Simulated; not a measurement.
All numbers below come from DFT PBE, scalar-relativistic, plane waves, PAW. All cells share a 420 eV cutoff and Γ-centred k meshes spaced at most 0.3 Å⁻¹ (0.19 for metals, 2π included).

These are static lattice energies at zero pressure. Larger cells and other orderings weren't all tried, so the list isn't exhaustive. The k mesh leaves about 4 meV/atom of noise in metals. Spin–orbit coupling is left out. No run is spin-polarised.

4 distinct structures were compared, and only named types are asked about.

Problem. Which is lower for HgSe, the caesium chloride or the cinnabar (Hg on Hg sites) structure, and by how much?

Solution. The cinnabar (Hg on Hg sites) structure, by 537 meV/atom. It takes 30.1 Å³/atom against 23.4.

Problem. Which is lower for HgSe, the caesium chloride or the rock salt structure, and by how much?

Solution. The rock salt structure, by 403 meV/atom. It takes 24.3 Å³/atom against 23.4.

Problem. Which is lower for HgSe, the rock salt or the cinnabar (Hg on Hg sites) structure, and by how much?

Solution. The cinnabar (Hg on Hg sites) structure, by 134 meV/atom. It takes 30.1 Å³/atom against 24.3.

Cost: 9 of the runs behind this (PBE cell relaxation; inputs of 2 to 6 atoms) took 7.3 s to 7.9 min of wall time each (median 32 s), on 1 to 2 threads of various AMD EPYC, Arm Neoverse and Intel Xeon processors (where recorded). Some hosts were shared with other jobs. The program was a development build.
